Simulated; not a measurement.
# Ni3Sn: a trial structure relaxed, part 3 of 3

Where does Ni3Sn go from the start given, structure reported for this formula (P6_3/mmc, No. 194)?

DFT PBE, scalar-relativistic, plane waves, PAW. Earlier steps stand in the parts before.

### 4 Relaxing cell and atoms

Input file input.yaml:

```yaml
crystal:
  lattice:
    - [5.3071765478, 0.0, 0.0]
    - [-2.6535882739, 4.5961497127, 0.0]
    - [0.0, 0.0, 4.2649515607]
  atoms:
    - { symbol: Ni, position: [0.8403235603, 0.6806471207, 0.25] }
    - { symbol: Ni, position: [0.1596764397, 0.8403235603, 0.75] }
    - { symbol: Ni, position: [0.3193528793, 0.1596764397, 0.25] }
    - { symbol: Ni, position: [0.1596764397, 0.3193528793, 0.75] }
    - { symbol: Ni, position: [0.8403235603, 0.1596764397, 0.25] }
    - { symbol: Ni, position: [0.6806471207, 0.8403235603, 0.75] }
    - { symbol: Sn, position: [0.3333333333, 0.6666666667, 0.25] }
    - { symbol: Sn, position: [0.6666666667, 0.3333333333, 0.75] }
basis:
  ecutwfc: 420
kpoints:
  mp_grid: { grid: [12, 12, 10] }
hamiltonian:
  xc: pbe
scf:
  occupations: { method: gaussian, width: 0.1 }
output:
  forces: true
  stress: true
  eigenvalues: true
relax:
  adjacent_minimum: "off"
  f_tol: 0.01
  max_steps: 80
  cell: { stress_tol: 0.05 }
```

Run with:

```bash
$ dft run input.yaml --threads 1 --pin off --max-ram 2560MiB --backend cpu --events-out ev --progress --plain --runs-dir out
```

Standard output:

```text
Warning: RAYON_NUM_THREADS=1 ignored (pool sized by the plan → 1); use --threads N
Engine: dft, x86_64-unknown-linux-gnu
Pseudopotentials: kind: paw
Pseudopotential: Ni, paw, valence charge 18, recommended cutoff 420 eV (normal), Ni.paw
Pseudopotential: Sn, paw, valence charge 14, recommended cutoff 420 eV (normal), Sn.paw
Functional definition: PBE
  parameter kappa = 0.804
  parameter beta = 0.06672455060314922
  exchange = pbe_x(kappa = kappa, mu = beta*pi^2/3)
  correlation = pbe_c(beta = beta)
Crystal: 8 atoms, lattice volume = 104.033 Å³
Basis set: ecut = 420 eV, 2025 PW (Γ), exchange–correlation on 72×72×60 points (8 copies of the dense FFT grid, shifted against one another)
Bands: 82, of which v1, the nominal top of the filled ones, is band 68 counted from 1 (67 counted from 0)
Symmetry: 24 space group operations
Space group: P63/mmc (ITA 194), of the structure as read, at distance tolerance 4.7e-5 Å
k-points: 114 of 1440
Non-local potential: Ni, projectors of the file, l = 0: 3, l = 1: 2, l = 2: 3, l = 3: 1
Non-local potential: Sn, projectors of the file, l = 0: 2, l = 1: 2, l = 2: 2, l = 3: 2
PAW form: soft (Blöchl's): semilocal exchange-correlation on the pseudo side does not see the compensation charge
PAW one-centre angular grid: Ni, 590 points (default); XC on 64 Gauss nodes
PAW one-centre angular grid: Sn, 590 points (default); XC on 64 Gauss nodes
Initial density: superposition of atomic densities (neutral atoms: chi_scale 0, normalization atom), corrected by the library's trained network
Initial wavefunctions: pseudopotential atomic-orbital guess
Functional: x = pbe(κ = 0.804, μ = 0.2195149727645171), c = pbe(β = 0.06672455060314922)
SCF iter   1: F=—  HF=-47088.146998 eV  |F-HF|=—  |Δ(HF+E_count)|=         —  Δρ=2.85e-3  dr2=2.34e-3  ethr=1.77e-3  ⟨swp⟩=5.4  Hψ=33540  notcnv=0  defer=141
preconditioner: auto → Kerker (q_TF=auto, 2.853 Å⁻¹)  [metal: Δε(μ)=0.009 eV  Ē_g=11.726 eV  σ=0.100 eV  W_gap=0.05  n_scr=44 (ndim 8)  ℏωp=34.2 eV  f_vac=0.000  D(μ)=4.48/eV (n_scr^D=44)]
SCF iter   2: F=—  HF=-47088.146668 eV  |F-HF|=—  |Δ(HF+E_count)|=   3.30e-4  Δρ=1.57e-3  dr2=1.01e-3  ethr=1.72e-6  ⟨swp⟩=2.1  Hψ=17898  notcnv=0  defer=204
SCF iter   3: F=—  HF=-47088.147059 eV  |F-HF|=—  |Δ(HF+E_count)|=   3.91e-4  Δρ=4.23e-4  dr2=1.58e-4  ethr=7.44e-7  ⟨swp⟩=2.0  Hψ=12307  notcnv=0  defer=204
SCF iter   4: F=—  HF=-47088.147042 eV  |F-HF|=—  |Δ(HF+E_count)|=   1.70e-5  Δρ=1.26e-4  dr2=2.40e-5  ethr=1.16e-7  ⟨swp⟩=2.0  Hψ=11656  notcnv=0  defer=204
SCF iter   5: F=—  HF=-47088.147032 eV  |F-HF|=—  |Δ(HF+E_count)|=   9.93e-6  Δρ=5.61e-5  dr2=4.20e-6  ethr=1.76e-8  ⟨swp⟩=2.0  Hψ=12450  notcnv=0  defer=204
SCF iter   6: F=-47088.147032 eV  HF=-47088.147032 eV  |F-HF|=1.58e-8  |Δ(HF+E_count)|=   6.59e-7  Δρ=1.12e-5  dr2=8.11e-8  ethr=7.35e-11  ⟨swp⟩=8.7  Hψ=53155  notcnv=0
SCF 1 converged in 6 iterations: F = -47088.147032 eV  dr2 = 8.11e-8
relax step   1: F+E_penalty+E_count = -47088.14703154 eV  Δ(F+E_penalty+E_count) = +0.000e0 eV  max|allowed force component| = 6.119e-3 eV/Å  Δτ_max = 0.0000 Å  P = +0.068 GPa  Ω = 104.033 Å³  (6 SCF iters, dr2 threshold 1.00e-7 eV, accepted)
Crystal: 8 atoms, lattice volume = 104.094 Å³
Initial density: handed on by an earlier stage of this run
Initial wavefunctions: those handed on with the density
iter 1 solved again at ethr=1.45e-8 eV; its pass at ethr=3.10e-3 eV (dr2=1.97e-5 eV) is discarded
SCF iter   1: F=—  HF=-47088.147322 eV  |F-HF|=—  |Δ(HF+E_count)|=         —  Δρ=1.88e-4  dr2=2.33e-5  ethr=1.45e-8  ⟨swp⟩=3.0  Hψ=41840  notcnv=0
preconditioner: auto → Kerker (q_TF=auto, 2.853 Å⁻¹)  [metal: Δε(μ)=0.008 eV  Ē_g=11.729 eV  σ=0.100 eV  W_gap=0.05  n_scr=44 (ndim 8)  ℏωp=34.1 eV  f_vac=0.000  D(μ)=4.48/eV (n_scr^D=44)]
SCF iter   2: F=—  HF=-47088.147313 eV  |F-HF|=—  |Δ(HF+E_count)|=   8.38e-6  Δρ=1.03e-4  dr2=1.01e-5  ethr=1.45e-8  ⟨swp⟩=1.0  Hψ=9348  notcnv=0
SCF iter   3: F=—  HF=-47088.147310 eV  |F-HF|=—  |Δ(HF+E_count)|=   3.02e-6  Δρ=2.06e-5  dr2=4.18e-7  ethr=7.43e-9  ⟨swp⟩=2.0  Hψ=12825  notcnv=0
iter 4 did not close the SCF: its close was put off for the readings that it lacked (scf_convergence_deferred on its scf_iter line)
SCF iter   4: F=-47088.147310 eV  HF=-47088.147310 eV  |F-HF|=8.09e-9  |Δ(HF+E_count)|=   7.13e-8  Δρ=5.45e-6  dr2=2.21e-8  ethr=3.08e-10  ⟨swp⟩=2.2  Hψ=13999  notcnv=0
iter 5 did not close the SCF: its close was put off for the readings that it lacked (scf_convergence_deferred on its scf_iter line)
SCF iter   5: F=-47088.147310 eV  HF=-47088.147310 eV  |F-HF|=1.80e-9  |Δ(HF+E_count)|=   2.57e-9  Δρ=1.99e-6  dr2=2.39e-9  ethr=1.62e-11  ⟨swp⟩=2.6  Hψ=16544  notcnv=0
SCF iter   6: F=-47088.147310 eV  HF=-47088.147310 eV  |F-HF|=2.76e-10  |Δ(HF+E_count)|=  1.67e-10  Δρ=7.10e-7  dr2=3.16e-10  ethr=1.75e-12  ⟨swp⟩=2.1  Hψ=25208  notcnv=0
SCF 2 converged in 6 iterations: F = -47088.147310 eV  dr2 = 3.16e-10
relax step   2: F+E_penalty+E_count = -47088.14731010 eV  Δ(F+E_penalty+E_count) = -2.786e-4 eV  max|allowed force component| = 3.710e-3 eV/Å  Δτ_max = 0.0006 Å  P = -0.019 GPa  Ω = 104.094 Å³  energy of the carried Pulay correction = -4.050e-5 eV  (6 SCF iters, dr2 threshold 2.05e-7 eV, accepted)
Crystal: 8 atoms, lattice volume = 104.064 Å³
iter 1 solved again at ethr=2.14e-8 eV; its pass at ethr=3.10e-3 eV (dr2=2.91e-5 eV) is discarded
SCF iter   1: F=—  HF=-47088.147416 eV  |F-HF|=—  |Δ(HF+E_count)|=         —  Δρ=1.74e-4  dr2=3.06e-5  ethr=2.14e-8  ⟨swp⟩=3.4  Hψ=40814  notcnv=0
preconditioner: auto → Kerker (q_TF=auto, 2.853 Å⁻¹)  [metal: Δε(μ)=0.007 eV  Ē_g=11.730 eV  σ=0.100 eV  W_gap=0.04  n_scr=44 (ndim 8)  ℏωp=34.1 eV  f_vac=0.000  D(μ)=4.49/eV (n_scr^D=44)]
SCF iter   2: F=—  HF=-47088.147406 eV  |F-HF|=—  |Δ(HF+E_count)|=   1.03e-5  Δρ=9.66e-5  dr2=1.42e-5  ethr=2.14e-8  ⟨swp⟩=1.0  Hψ=9348  notcnv=0
SCF iter   3: F=—  HF=-47088.147402 eV  |F-HF|=—  |Δ(HF+E_count)|=   3.87e-6  Δρ=2.00e-5  dr2=5.77e-7  ethr=1.04e-8  ⟨swp⟩=2.0  Hψ=12749  notcnv=0
SCF iter   4: F=—  HF=-47088.147402 eV  |F-HF|=—  |Δ(HF+E_count)|=   1.17e-7  Δρ=9.24e-6  dr2=8.46e-8  ethr=4.24e-10  ⟨swp⟩=2.1  Hψ=13657  notcnv=0
iter 5 did not close the SCF: its close was put off for the readings that it lacked (scf_convergence_deferred on its scf_iter line)
SCF iter   5: F=-47088.147402 eV  HF=-47088.147402 eV  |F-HF|=4.61e-9  |Δ(HF+E_count)|=   1.28e-8  Δρ=3.04e-6  dr2=6.57e-9  ethr=6.22e-11  ⟨swp⟩=2.0  Hψ=12663  notcnv=0
SCF iter   6: F=-47088.147402 eV  HF=-47088.147402 eV  |F-HF|=6.11e-10  |Δ(HF+E_count)|=  9.46e-10  Δρ=8.45e-7  dr2=8.00e-10  ethr=4.83e-12  ⟨swp⟩=2.1  Hψ=28476  notcnv=0
SCF 3 converged in 6 iterations: F = -47088.147402 eV  dr2 = 8.00e-10
relax step   3: F+E_penalty+E_count = -47088.14740186 eV  Δ(F+E_penalty+E_count) = -9.175e-5 eV  max|allowed force component| = 3.627e-4 eV/Å  Δτ_max = 0.0006 Å  P = +0.039 GPa  Ω = 104.064 Å³  energy of the carried Pulay correction = -2.375e-5 eV  (6 SCF iters, dr2 threshold 7.68e-8 eV, accepted)
[... 16 lines left out ...]
relax step   4: F+E_penalty+E_count = -47088.14741805 eV  Δ(F+E_penalty+E_count) = -1.619e-5 eV  max|allowed force component| = 3.621e-4 eV/Å  Δτ_max = 0.0000 Å  P = +0.038 GPa  Ω = 104.064 Å³  stress off target by 5.05e-2 GPa  SCF on the basis re-selected at this cell (its energy is not comparable with the rows above)  (8 SCF iters)
[... 13 lines left out ...]
relax step   5: F+E_penalty+E_count = -47088.14740481 eV  Δ(F+E_penalty+E_count) = +1.324e-5 eV  max|allowed force component| = 1.614e-3 eV/Å  Δτ_max = 0.0001 Å  P = -0.001 GPa  Ω = 104.090 Å³  energy of the carried Pulay correction = -1.576e-5 eV  (6 SCF iters, dr2 threshold 6.37e-9 eV, accepted)
iter 1 solved again at ethr=4.72e-8 eV; its pass at ethr=3.10e-3 eV (dr2=6.42e-5 eV) is discarded
SCF iter   1: F=—  HF=-47088.147396 eV  |F-HF|=—  |Δ(HF+E_count)|=         —  Δρ=1.08e-4  dr2=2.52e-7  ethr=4.72e-8  ⟨swp⟩=3.6  Hψ=60807  notcnv=0
SCF iter   2: F=—  HF=-47088.147417 eV  |F-HF|=—  |Δ(HF+E_count)|=   2.03e-5  Δρ=5.52e-5  dr2=6.52e-8  ethr=1.85e-10  ⟨swp⟩=2.0  Hψ=15979  notcnv=0
iter 3 did not close the SCF: its close was put off for the readings that it lacked (scf_convergence_deferred on its scf_iter line)
SCF iter   3: F=-47088.147424 eV  HF=-47088.147424 eV  |F-HF|=2.91e-11  |Δ(HF+E_count)|=   7.58e-6  Δρ=3.09e-7  dr2=2.08e-11  ethr=4.80e-11  ⟨swp⟩=1.0  Hψ=9348  notcnv=0
iter 4 did not close the SCF: its close was put off for the readings that it lacked (scf_convergence_deferred on its scf_iter line)
SCF iter   4: F=-47088.147424 eV  HF=-47088.147424 eV  |F-HF|=1.46e-11  |Δ(HF+E_count)|=  9.46e-11  Δρ=1.07e-7  dr2=3.14e-12  ethr=1.00e-12  ⟨swp⟩=1.3  Hψ=9655  notcnv=0
iter 5 did not close the SCF: its close was put off for the readings that it lacked (scf_convergence_deferred on its scf_iter line)
SCF iter   5: F=-47088.147424 eV  HF=-47088.147424 eV  |F-HF|=0.00e0  |Δ(HF+E_count)|=  1.46e-11  Δρ=1.71e-8  dr2=1.82e-13  ethr=1.00e-12  ⟨swp⟩=1.0  Hψ=9348  notcnv=0
iter 6 did not close the SCF: its close was put off for the readings that it lacked (scf_convergence_deferred on its scf_iter line)
SCF iter   6: F=-47088.147424 eV  HF=-47088.147424 eV  |F-HF|=1.46e-11  |Δ(HF+E_count)|=  1.46e-11  Δρ=5.29e-9  dr2=3.00e-14  ethr=1.00e-12  ⟨swp⟩=1.0  Hψ=9348  notcnv=0
SCF iter   7: F=-47088.147424 eV  HF=-47088.147424 eV  |F-HF|=7.28e-12  |Δ(HF+E_count)|=  1.46e-11  Δρ=1.75e-9  dr2=1.81e-15  ethr=1.00e-12  ⟨swp⟩=2.0  Hψ=24646  notcnv=0
SCF 6 converged in 7 iterations: F = -47088.147424 eV  dr2 = 1.81e-15
relax step   6: F+E_penalty+E_count = -47088.14742432 eV  Δ(F+E_penalty+E_count) = -1.951e-5 eV  max|allowed force component| = 1.619e-3 eV/Å  Δτ_max = 0.0000 Å  P = -0.002 GPa  Ω = 104.090 Å³  stress off target by 7.54e-3 GPa  SCF on the basis re-selected at this cell (its energy is not comparable with the rows above)  (7 SCF iters)
basis re-selected at this cell: Δ(F+E_penalty+E_count) = -1.951e-5 eV, ΔP = -0.000 GPa vs the last step (what re-selecting the basis moved, of the pressure what is left beyond the Pulay correction that the steps carried, after the strain that the cell walked since its last selection, with what the two solves' SCF thresholds leave and, on support functions, any second-order correction that the steps lacked; it is no measure of the basis error at this ecutwfc). This SCF's stress stands 7.54e-3 GPa from its target on what of the cell is left free (relax.cell.stress_tol is 5.00e-2 GPa) and its largest allowed force component is 1.62e-3 eV/Å (relax.f_tol is 1.00e-2 eV/Å): within both
SCF converged after 7 iterations
Free energy (F): -47088.147424 eV
Harris-Foulkes:  -47088.147424 eV  (|F-HF|=7.28e-12)
Internal energy: -47088.124979 eV  (E = F + TS)
E sigma→0 (E₀):  -47088.136202 eV
Entropy (-TS):   -0.022445 eV (-2.806 meV/atom)
Fermi energy:    17.364268 eV
--- Per-component energies (eV) ---
  E_band       = -1745.839673
  E_kinetic    = 2084.312927
  E_local      = -23441.103488  (includes V_loc(G=0)·N_el)
  E_nonlocal   = 3777.549405
  E_hartree    = 10302.846850
  E_xc         = -1272.571801
  E_vxc        = -847.563729  (∫ρ·V_xc dr)
  E_paw        = -18086.190931  (= ΣΔE_a)
  E_vpaw       = -3924.731289  (= ΣTr[D̂ρ^β])
  E_aug_tail   = 0.002806  (compensation charges beyond the density's cutoff)
  E_ewald      = -20452.970746
  E_smearing   = -0.022445  (= −TS)
  E_closure    = -0.000000  (closes the sum)
  Σ components = -47088.147424   (vs F -47088.147424, Δ=0.00e0)
--- Forces (eV/Å), atoms counted from 1 ---
  atom   1  Ni     0.00000000    -0.00161907     0.00000000
  atom   2  Ni     0.00140215    -0.00080953     0.00000000
  atom   3  Ni     0.00140215     0.00080953    -0.00000000
  atom   4  Ni    -0.00000000     0.00161907    -0.00000000
  atom   5  Ni    -0.00140215     0.00080953     0.00000000
  atom   6  Ni    -0.00140215    -0.00080953     0.00000000
  atom   7  Sn    -0.00000000    -0.00000000     0.00000000
  atom   8  Sn     0.00000000     0.00000000    -0.00000000
  max |Σ_I F_I| component: 9.04e-18 eV/Å
--- Stress (GPa, compression-positive) ---
        0.001489      -0.000000       0.000000
       -0.000000       0.001489       0.000000
        0.000000       0.000000      -0.007541
  P = ⅓ Tr σ = -0.0015 GPa (-0.015 kbar)
--- Band table (eV; the first three rows and the last of 114) ---
  k-point 0: bands = ["-85.5099", "-85.4983", "-85.4983", "-85.4964", "-85.4916", "-85.4916", "-45.9652", "-45.9552", "-45.9517", "-45.9517", "-45.9417", "-45.9417", "-45.9343", "-45.9312", "-45.9312", "-45.9257", "-45.8923", "-45.8820", "-45.8820", "-45.8655", "-45.8655", "-45.8651", "-45.8636", "-45.8636", "-3.9868", "-3.9771", "-3.9771", "-3.9748", "-3.9748", "-3.9674", "-3.9674", "-3.9469", "-3.9160", "-3.9160", "6.0602", "9.9937", "13.1490", "13.1490", "13.3315", "13.3315", "13.4996", "13.7674", "13.9508", "14.4743", "14.4743", "14.7818", "14.7818", "15.0486", "15.1075", "15.1517", "15.4136", "15.5886", "15.5886", "15.6422", "15.6422", "16.2721", "16.2721", "16.3687", "16.3687", "16.4489", "16.4489", "16.5822", "16.5822", "16.8410", "17.0498", "17.1713", "17.1811", "17.4732", "17.6191", "17.6191", "18.3340", "18.3340", "19.8311", "21.7750", "23.2410", "23.2410", "24.1334", "24.1334", "24.4288", "24.6859", "26.1041", "26.1041"]
  k-point 1: bands = ["-85.5095", "-85.4982", "-85.4982", "-85.4967", "-85.4918", "-85.4918", "-45.9640", "-45.9551", "-45.9550", "-45.9550", "-45.9434", "-45.9434", "-45.9336", "-45.9264", "-45.9264", "-45.9249", "-45.8931", "-45.8817", "-45.8817", "-45.8671", "-45.8655", "-45.8655", "-45.8636", "-45.8636", "-3.9841", "-3.9826", "-3.9826", "-3.9786", "-3.9786", "-3.9589", "-3.9589", "-3.9460", "-3.9162", "-3.9162", "6.1437", "9.9399", "13.1898", "13.1898", "13.3400", "13.3992", "13.3992", "13.6373", "13.9202", "14.4980", "14.4980", "14.7642", "14.7642", "14.9352", "15.1150", "15.3908", "15.4485", "15.6156", "15.6156", "15.6257", "15.6257", "16.2636", "16.2636", "16.3065", "16.3065", "16.4882", "16.4882", "16.5689", "16.5689", "16.7775", "17.0516", "17.1268", "17.1684", "17.4623", "17.5664", "17.5664", "18.2983", "18.2983", "20.3153", "21.2212", "22.8666", "22.8666", "23.6033", "23.6033", "24.0118", "25.2345", "26.5805", "26.5805"]
  k-point 2: bands = ["-85.5086", "-85.4977", "-85.4977", "-85.4977", "-85.4923", "-85.4923", "-45.9611", "-45.9603", "-45.9603", "-45.9548", "-45.9479", "-45.9479", "-45.9309", "-45.9225", "-45.9168", "-45.9168", "-45.8955", "-45.8813", "-45.8813", "-45.8731", "-45.8656", "-45.8656", "-45.8639", "-45.8639", "-3.9912", "-3.9912", "-3.9827", "-3.9827", "-3.9766", "-3.9480", "-3.9480", "-3.9440", "-3.9168", "-3.9168", "6.3918", "9.7385", "12.8927", "13.3076", "13.3076", "13.3490", "13.5904", "13.5904", "14.0185", "14.5656", "14.5656", "14.7126", "14.7126", "14.8950", "15.0731", "15.5388", "15.5388", "15.5512", "15.7105", "15.7105", "15.8297", "16.2309", "16.2309", "16.2330", "16.2330", "16.5079", "16.5079", "16.5523", "16.5523", "16.5757", "16.9657", "17.0653", "17.1602", "17.4223", "17.4223", "17.4284", "18.1783", "18.1783", "20.3844", "21.3376", "22.1981", "22.1981", "22.7291", "22.7291", "23.1676", "26.8385", "27.4541", "27.4541"]
  k-point 113: bands = ["-85.5012", "-85.5012", "-85.4969", "-85.4969", "-85.4950", "-85.4950", "-45.9600", "-45.9600", "-45.9561", "-45.9561", "-45.9403", "-45.9403", "-45.9172", "-45.9172", "-45.8974", "-45.8974", "-45.8912", "-45.8912", "-45.8877", "-45.8877", "-45.8861", "-45.8861", "-45.8693", "-45.8693", "-3.9764", "-3.9764", "-3.9620", "-3.9620", "-3.9562", "-3.9562", "-3.9382", "-3.9382", "-3.9377", "-3.9377", "8.9919", "8.9919", "11.1932", "11.1932", "12.2094", "12.2094", "14.1056", "14.1056", "14.4548", "14.4548", "14.7178", "14.7178", "14.9113", "14.9113", "15.0972", "15.0972", "15.4074", "15.4074", "15.7312", "15.7312", "15.7436", "15.7436", "16.2762", "16.2762", "16.2948", "16.2948", "16.5143", "16.5143", "16.5707", "16.5707", "16.6948", "16.6948", "17.0128", "17.0128", "17.0727", "17.0727", "19.8000", "19.8000", "21.4774", "21.4774", "21.9168", "21.9168", "26.4919", "26.4919", "27.0172", "27.0172", "27.6060", "27.6060"]
--- Relaxed structure (4 steps of the walk, 4 accepted, 2 SCFs on fresh bases) ---
  F+E_penalty+E_count = -47088.14742432 eV   max|allowed force component| = 1.619e-3 eV/Å   (the final SCF, on the basis selected at the relaxed cell)
  cell:  # Å, volume = 104.0899 Å³
    - [5.3136726120021205, 1.4516755564146048e-34, 0.0]
    - [-2.6568363060010602, 4.601775469387448, 0.0]
    - [0.0, 0.0, 4.256849975196159]
  atoms:
    - { symbol: Ni, position: [0.8404728721368913, 0.6809457442737826, 0.25] }
    - { symbol: Ni, position: [0.15952712786310874, 0.8404728721368913, 0.7499999999999999] }
    - { symbol: Ni, position: [0.3190542557262175, 0.15952712786310874, 0.25] }
    - { symbol: Ni, position: [0.15952712786310874, 0.3190542557262175, 0.7499999999999999] }
    - { symbol: Ni, position: [0.840472872136891, 0.15952712786310874, 0.25] }
    - { symbol: Ni, position: [0.6809457442737825, 0.8404728721368913, 0.7499999999999999] }
    - { symbol: Sn, position: [0.3333333333333333, 0.6666666666666667, 0.25] }
    - { symbol: Sn, position: [0.6666666666666666, 0.3333333333333333, 0.7499999999999999] }
```

Wall time 3.4 min (1 thread of Intel Xeon 6975P-C (Granite Rapids), shared host); peak memory 0.98 GiB.

The steps of the relaxation:

| step | energy from step 1 (eV/cell) | largest force component (eV/Å) | pressure (GPa) | volume (Å³) |
| --- | --- | --- | --- | --- |
| 1 | 0.0000 | 0.0061 | 0.07 | 104.03 |
| 2 | -0.0003 | 0.0037 | -0.02 | 104.09 |
| 3 | -0.0004 | 0.0004 | 0.04 | 104.06 |
| 4 | -0.0004 | 0.0004 | 0.04 | 104.06 |
| 5 | -0.0004 | 0.0016 | 0.00 | 104.09 |
| 6 | -0.0004 | 0.0016 | 0.00 | 104.09 |

Step 1 is the start. Steps 4, 6 each repeat the geometry before them on a plane-wave basis chosen anew, so the energy can jump there without any move.

|  | before | after | change |
| --- | --- | --- | --- |
| a (Å) | 5.307 | 5.314 | +0.1 % |
| b (Å) | 5.307 | 5.314 | +0.1 % |
| c (Å) | 4.265 | 4.257 | -0.2 % |
| volume (Å³/atom) | 13.00 | 13.01 | +0.1 % |
| shortest distance (Å) | 2.542 | 2.543 | 0.0 % |
| space group (0.01 Å) | P6_3/mmc | P6_3/mmc | same |

Forces and stress were held to the start's 24 operations: a distortion of lower symmetry was not tested.

### 5 Changing settings: chi_scale 0.1

Input file input.yaml:

```yaml
crystal:
  lattice:
    - [5.313672612, 0.0, 0.0]
    - [-2.656836306, 4.6017754694, 0.0]
    - [0.0, 0.0, 4.2568499752]
  atoms:
    - { symbol: Ni, position: [0.8404728721, 0.6809457443, 0.25] }
    - { symbol: Ni, position: [0.1595271279, 0.8404728721, 0.75] }
    - { symbol: Ni, position: [0.3190542557, 0.1595271279, 0.25] }
    - { symbol: Ni, position: [0.1595271279, 0.3190542557, 0.75] }
    - { symbol: Ni, position: [0.8404728721, 0.1595271279, 0.25] }
    - { symbol: Ni, position: [0.6809457443, 0.8404728721, 0.75] }
    - { symbol: Sn, position: [0.3333333333, 0.6666666667, 0.25] }
    - { symbol: Sn, position: [0.6666666667, 0.3333333333, 0.75] }
basis:
  ecutwfc: 420
kpoints:
  mp_grid: { grid: [12, 12, 10] }
hamiltonian:
  xc: pbe
scf:
  occupations: { method: gaussian, width: 0.1 }
  initial_density: { chi_scale: 0.1 }
output:
  forces: true
  eigenvalues: true
  stress: true
```

Run with:

```bash
$ dft run input.yaml --threads 1 --pin off --max-ram 2560MiB --backend cpu --events-out ev --progress --plain --runs-dir out
```

Standard output, cut to the lines that bear on the results:

```text
Warning: RAYON_NUM_THREADS=1 ignored (pool sized by the plan → 1); use --threads N
[...]
[... 4 set-up lines as earlier in the session ...]
[...]
Crystal: 8 atoms, lattice volume = 104.090 Å³
[...]
  atom   5  Ni    -0.00130815     0.00075526     0.00000000
  atom   6  Ni    -0.00130815    -0.00075526     0.00000000
  atom   7  Sn     0.00000000     0.00000000     0.00000000
  atom   8  Sn    -0.00000000     0.00000000     0.00000000
[...]
--- Stress (GPa, compression-positive) ---
        0.001639       0.000000       0.000000
        0.000000       0.001639       0.000000
        0.000000       0.000000      -0.007031
  P = ⅓ Tr σ = -0.0013 GPa (-0.013 kbar)
--- Band table (eV; the first three rows and the last of 114) ---
[...]
```

Run time: 32 s. Hardware: 1 thread of Intel Xeon 6975P-C (Granite Rapids), shared host; peak memory 0.89 GiB.

```tsv
run	ending	energy change	pressure (GPa)	gap (eV)	force (eV/Å)	cycles	time
step 4	converged	0	0.0	0.00	0.00	-	3.4 min
variant	converged	0.0 meV/atom	0.0	0.00	0.00	9	32 s
```

The changed start doesn't alter the result here (within 0.5 meV/atom).

### 6 Results

The summary covers parts 1 to 3. Changes of volume or cell count from the first structure of part 1.

Formation energies count from the elements, computed with the same settings in runs not shown here.

| quantity | value |
| --- | --- |
| cell | a = 5.314 Å, b = 5.314 Å, c = 4.257 Å, α = 90.00°, β = 90.00°, γ = 120.00° |
| space group | P6_3/mmc (No. 194) |
| volume | 13.01 Å³/atom |
| gap on the mesh | none (metal) |
| formation energy from the elements | -0.173 eV/atom |

In words: The space group stayed P6_3/mmc, and from the first guess the volume went from 12.75 to 13.01 Å³/atom. With -0.17 eV/atom it lies under the elements, which doesn't yet make it stable against other compounds of them. A spin-polarised run here lost its starting moments, which speaks against magnetism, though one start doesn't rule it out.
